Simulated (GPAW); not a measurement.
# GaAs (P6_3mc) in GPAW: a series of runs

One crystal, GaAs, is run at these levels: PBEsol, PBE; tasks: single point.

Program: GPAW 26.7.0. These are calculated values, not measurements. Logs are shortened: lines on timing, memory, paths and dates and some standing lists are left out, and cuts for length are marked. The log counts tension as positive stress, the text compression.

### 1 The structure

The structure is hexagonal, space group P6_3mc (No. 186). The conventional cell has a = 3.994 Å, b = 3.994 Å, c = 6.586 Å, α = 90.00°, β = 90.00°, γ = 120.00°. As (site symmetry 3m) is surrounded by 4 Ga at 2.45 to 2.46 Å. Ga (site symmetry 3m) has 4 As at 2.45 to 2.46 Å as nearest neighbours.

Measurements of this composition are mostly on another form, of space group No. 216.

### 2 Single point, PBEsol

Contents of run.py:

```python
from ase.dft.bandgap import bandgap
from ase.io import read, write
from ase.units import GPa
from gpaw import GPAW, PW, setup_paths

setup_paths.insert(0, '.')

atoms = read('POSCAR')

calc = GPAW(mode=PW(500),
            xc='PBEsol',
            kpts={'size': (6, 6, 4), 'gamma': True},
            occupations={'name': 'fermi-dirac', 'width': 0.01},
            nbands=18,
            convergence={'density': 1e-05, 'energy': 1e-05},
            maxiter=150,
            txt='gpaw.txt')
atoms.calc = calc
energy = atoms.get_potential_energy()
forces = atoms.get_forces()
stress = atoms.get_stress()
calc.write('gs.gpw')
write('result.traj', atoms)
print(f'Energy: {energy:.6f} eV')
print('Forces (eV/A):')
print(forces.round(4))
print('Stress (GPa):', (stress / GPa).round(3))
print('Fermi level:', round(calc.get_fermi_level(), 4), 'eV')
print(f'Gap: {bandgap(calc)[0]:.4f} eV, direct: {bandgap(calc, direct=True)[0]:.4f} eV')
```

Contents of POSCAR:

```
GaAs
1.0
    3.9935904432      0.0000000000      0.0000000000
   -1.9967952216      3.4585507761      0.0000000000
    0.0000000000      0.0000000000      6.5861091900
As Ga
2 2
Direct
    0.6666666667      0.3333333333      0.8740159000
    0.3333333333      0.6666666667      0.3740159000
    0.6666666667      0.3333333333      0.4999841000
    0.3333333333      0.6666666667      0.9999841000
```

Potentials or basis: PAW data sets generated in the run's folder for this functional, pw.

On the command line:

```
gpaw-setup -f PBEsol As Ga
OMP_NUM_THREADS=1 python run.py
```

gpaw.txt:

```text
__  _  _
 | _ |_)|_||  |
 |__||  | ||/\| - 26.7.0

Input parameters:
  mode=PW(ecut=500.0),
  convergence={'density': 1e-05, 'energy': 1e-05},
  kpts=MonkhorstPack(size=(6, 6, 4), gamma=True),
  maxiter=150,
  nbands=18,
  occupations=Occupations(name='fermi-dirac', width=0.01),
  xc=XC(name='PBEsol')

Diagonalizing LCAO Hamiltonian
Converting LCAO to pw mode

        Ga
            As

            Ga
        As

Atoms  # Å, Bohr magnetons
|   | symbol |         x |        y |        z |    initial magnetic moments |
|---|--------|-----------|----------|----------|-----------------------------|
| 0 |     As |  1.996795 | 1.152850 | 5.756364 | ( 0.0000,  0.0000,  0.0000) |
| 1 |     As | -0.000000 | 2.305701 | 2.463310 | ( 0.0000,  0.0000,  0.0000) |
| 2 |     Ga |  1.996795 | 1.152850 | 3.292950 | ( 0.0000,  0.0000,  0.0000) |
| 3 |     Ga | -0.000000 | 2.305701 | 6.586004 | ( 0.0000,  0.0000,  0.0000) |

Unit cell  # Å
| periodic |         x |        y |        z |  lengths |     angles |
|----------|-----------|----------|----------|----------|------------|
|      yes |  3.993590 | 0.000000 | 0.000000 | 3.993590 |  90.000000 |
|      yes | -1.996795 | 3.458551 | 0.000000 | 3.993590 |  90.000000 |
|      yes |  0.000000 | 0.000000 | 6.586109 | 6.586109 | 120.000000 |

Number of symmetries: 6
Symmetry operations  # r_c * U_cc + t_c -> r_c
|   | kind |            matrix            |
|---|------|------------------------------|
| 0 |  σ   |  1, 1, 0,  0,-1, 0,  0, 0, 1 |
| 1 |  E   |  1, 0, 0,  0, 1, 0,  0, 0, 1 |
| 2 |  C3  |  0, 1, 0, -1,-1, 0,  0, 0, 1 |
| 3 |  σ   |  0,-1, 0, -1, 0, 0,  0, 0, 1 |
| 4 |  σ   | -1, 0, 0,  1, 1, 0,  0, 0, 1 |
| 5 |  C3  | -1,-1, 0,  1, 0, 0,  0, 0, 1 |

BZ-sampling:
  Number of BZ points: 144
  Number of IBZ points: 24

  Monkhorst-Pack size: [6, 6, 4]
  Monkhorst-Pack shift: [0.08333333333333333, 0.08333333333333333, 0.125]

K-points  # in reciprocal-cell coordinates
|     |                                coordinates |     weight |
|-----|--------------------------------------------|------------|
|   0 | (  0.00000000,   0.00000000,   0.00000000) | 0.00694444 |
|   1 | (  0.00000000,   0.00000000,   0.25000000) | 0.01388889 |
|   2 | (  0.00000000,   0.00000000,   0.50000000) | 0.00694444 |
|   3 | (  0.16666667,   0.00000000,  -0.25000000) | 0.04166667 |
|   4 | (  0.16666667,   0.00000000,   0.00000000) | 0.04166667 |
|   5 | (  0.16666667,   0.00000000,   0.25000000) | 0.04166667 |
|   6 | (  0.16666667,   0.00000000,   0.50000000) | 0.04166667 |
|   7 | (  0.33333333,  -0.16666667,   0.00000000) | 0.04166667 |
|   8 | (  0.33333333,  -0.16666667,   0.25000000) | 0.08333333 |
|   9 | (  0.33333333,  -0.16666667,   0.50000000) | 0.04166667 |
| ... |                                            |            |
|  23 | (  0.50000000,   0.50000000,   0.50000000) | 0.02083333 |

Plane wave coefficients: 2364
Cutoff: 500.0 eV

Spin-components: 1 (collinear spins)
Bands:           18
Projectors:      20
Spin-degeneracy: 2
Datatype:        complex128

Density:
  Valence electrons: 16.0
  Components: 1
  Grid points: [21 21 35]
  Charge: 0.0  # |e|

Potential:
  Grid points: [21 21 35]

species:
  As:
    name:    Arsenic
    Z:       33.0
    valence: 5
    core:    28
    charge:  0.0  # [|e|]
    compensation charges:
      type: gauss
      rc: 0.33  # [Å]
      lmax: 2
    cutoffs:
      filter: 1.87  # [Å]
      core: 2.96  # [Å]
    projectors
    | kind |    occ | energy [eV] | rcut [Å] |
    |------|--------|-------------|----------|
    |   4s |  2.000 |     -14.495 |    1.058 |
    |   4p |  3.000 |      -5.197 |    1.058 |
    |    s |        |      12.716 |    1.058 |
    |    p |        |      22.014 |    1.058 |
    |    d |        |       0.000 |    1.058 |

    Using partial waves for As as LCAO basis

  Ga:
    name:    Gallium
    Z:       31.0
    valence: 3
    core:    28
    charge:  0.0  # [|e|]
    compensation charges:
      type: gauss
      rc: 0.37  # [Å]
      lmax: 2
    cutoffs:
      filter: 2.06  # [Å]
      core: 4.17  # [Å]
    projectors
    | kind |    occ | energy [eV] | rcut [Å] |
    |------|--------|-------------|----------|
    |   4s |  2.000 |      -8.959 |    1.164 |
    |   4p |  1.000 |      -2.572 |    1.164 |
    |    s |        |      18.252 |    1.164 |
    |    p |        |      24.640 |    1.164 |
    |    d |        |       0.000 |    1.164 |

    Using partial waves for Ga as LCAO basis

Reference energy: -228607.756946  # eV

eigensolver:
  PPCG
  Converge bands: occupied
  niter=2

density mixing:
  MSR1-Mixer
  Pratt-step length: 0.05
  Maximum mixing coefficient: 0.75
  Old densities: 10
  SVD Regularization: 0.005
  Good broyden scale: 1.0
  Trust region scale: 1.0
  Backstep threshold: 4.0
  History deletion threshold: 6.0
  Fourier metric: weight=20.0, sigma=0.015

occupation numbers:
  Fermi-Dirac:
    width: 0.0100  # eV

poisson solver:
  ecut: 4000.0  # eV

xc functional:
  name: PBEsol with 2 nearest neighbor stencil

convergence criteria:
- Maximum integral of absolute [dens]ity change: 1e-05 electrons / valence electron
- Maximum [total energy] change in last 3 cyles: 1e-05 eV / valence electron
- Maximum integral of absolute [eigenst]ate change: 4e-08 eV^2 / valence electron
maximum number of iterations: 150

SCF iterations
|iter     | |      energy | eigst |  dens |
|---------|-|-------------|-------|-------|
|iter:   1| |  -18.260233 | -0.68 |       |
|iter:   2| |  -18.223617 | -3.00 | -0.91 |
|iter:   3| |  -18.047451 | -2.18 | -0.94 |
|iter:   4| |  -18.047440 | -3.68 | -1.55 |
|iter:   5| |  -18.047611 | -4.68 | -2.08 |
|iter:   6| |  -18.047640 | -5.92 | -2.82 |
|iter:   7| |  -18.047641c| -7.15 | -3.56 |
|iter:   8| |  -18.047641c| -7.86c| -4.00 |
|iter:   9| |  -18.047641c| -7.81c| -4.38 |
|iter:  10| |  -18.047641c| -8.77c| -5.44c|

Converged in 10 steps
Energy contributions relative to reference atoms: (reference = -228607.756946)

Energy contributions:
  Kinetic:          48.975878
  Coulomb:         -43.531739
  Zero:              0.024289
  External:          0.000000
  Xc:              -23.516069
  Entropy:          -0.000000
  Spinorbit:         0.000000
  ----------------------------
  Free energy:     -18.047641
  Extrapolated:    -18.047641

dipole moment: (-0.000034, -0.000059, 20.769525)  # |e|*Ang

Fermi level: 5.016
Eigenvalues  # (at kpt = [0.000, 0.000, 0.000])
| band index |      eig [eV] | occ [0-2] |
|------------|---------------|-----------|
|          0 |        -7.959 |     2.000 |
|          1 |        -6.348 |     2.000 |
|          2 |        -1.896 |     2.000 |
|          3 |         3.572 |     2.000 |
|          4 |         3.572 |     2.000 |
|          5 |         4.637 |     2.000 |
[... 8 lines left out ...]
|         14 |        10.215 |     0.000 |
|         15 |        11.961 |     0.000 |
|        ... |               |           |
|         17 |        12.803 |     0.000 |

Gap: 0.464 eV
Transition (v -> c):
  (s=0, k=0, n=7, [0.00, 0.00, 0.00]) -> (s=0, k=0, n=8, [0.00, 0.00, 0.00])
No difference between direct/indirect transitions

Forces  # eV/Ang
|       x |       y |        z |
|---------|---------|----------|
| 0.00000 | 0.00000 | -0.01422 |  # As   0
| 0.00000 | 0.00000 | -0.01416 |  # As   1
| 0.00000 | 0.00000 |  0.01418 |  # Ga   2
| 0.00000 | 0.00000 |  0.01418 |  # Ga   3

Stress tensor  # eV/Ang^3
|         x |         y |         z |
|-----------|-----------|-----------|
| -0.005377 | -0.000000 |  0.000000 |
| -0.000000 | -0.005377 | -0.000000 |
|  0.000000 | -0.000000 | -0.003321 |

# Writing to gs.gpw (mode='')
```

Wall time 23 s (1 thread of Arm Neoverse V1, shared host); peak memory 0.17 GiB.

Results:

* Free energy: -18.0476 eV
* Pressure: 0.8 GPa
* Largest force: 0.014 eV/Å
* Band gap on the k mesh: 0.46 eV, direct

Forces in eV/Å, atoms in the order of the input:
```
As   0.000  0.000 -0.014
As   0.000  0.000 -0.014
Ga   0.000  0.000  0.014
Ga   0.000  0.000  0.014
```

Caveat: the cutoff is short for stress and forces, so pressures can be off by a GPa or more. A k mesh can miss the band edges.

### 3 Single point, PBE

run.py: that of step 2 with these lines changed.

```diff
@@ -7,9 +7,10 @@
 
-atoms = read('POSCAR')
+atoms = read('GaAs.cif')
 
-calc = GPAW(mode=PW(500),
-            xc='PBEsol',
+calc = GPAW(mode=PW(400),
+            xc='PBE',
             kpts={'size': (6, 6, 4), 'gamma': True},
             occupations={'name': 'fermi-dirac', 'width': 0.01},
-            nbands=18,
+            setups={'As': 'jth', 'Ga': 'jth'},
+            nbands=-10,
             convergence={'density': 1e-05, 'energy': 1e-05},
```

Contents of GaAs.cif:

```cif
data_GaAs
_cell_length_a 3.99359044
_cell_length_b 3.99359044
_cell_length_c 6.58610919
_cell_angle_alpha 90.00000000
_cell_angle_beta 90.00000000
_cell_angle_gamma 120.00000000
_space_group_name_H-M_alt 'P6_3mc'
_space_group_name_Hall 'P 6c -2c'
_space_group_IT_number 186
loop_
_space_group_symop_operation_xyz
'x,y,z'
'x-y,x,z+1/2'
'-y,x-y,z'
'-x,-y,z+1/2'
'-x+y,-x,z'
'y,-x+y,z+1/2'
'y,x,z+1/2'
'x,x-y,z'
'x-y,-y,z+1/2'
'-y,-x,z'
'-x,-x+y,z+1/2'
'-x+y,y,z'
loop_
_atom_site_label
_atom_site_type_symbol
_atom_site_symmetry_multiplicity
_atom_site_Wyckoff_symbol
_atom_site_fract_x
_atom_site_fract_y
_atom_site_fract_z
_atom_site_occupancy
As1 As 2 b 0.6666666667 0.3333333333 0.8740159000 1
Ga1 Ga 2 b 0.6666666667 0.3333333333 0.4999841000 1
```

Potentials or basis: JTH PAW 2.0, PBE, pw.

On the command line:

```
OMP_NUM_THREADS=1 python run.py
```

Run time: 28 s. Hardware: 1 thread of Arm Neoverse V1, shared host; peak memory 0.18 GiB.

The run converged, but some of its settings lie outside the range that counts as converged, so its numbers aren't taken as properties of the crystal.

Results:

- Free energy: -16.2924 eV
- Pressure: 2.7 GPa
- Largest force: 0.015 eV/Å
- Band gap on the k mesh: 0.46 eV, direct

Caveat: the cutoff is short for stress and forces, so pressures can be off by a GPa or more; the program truncates these outside data sets.
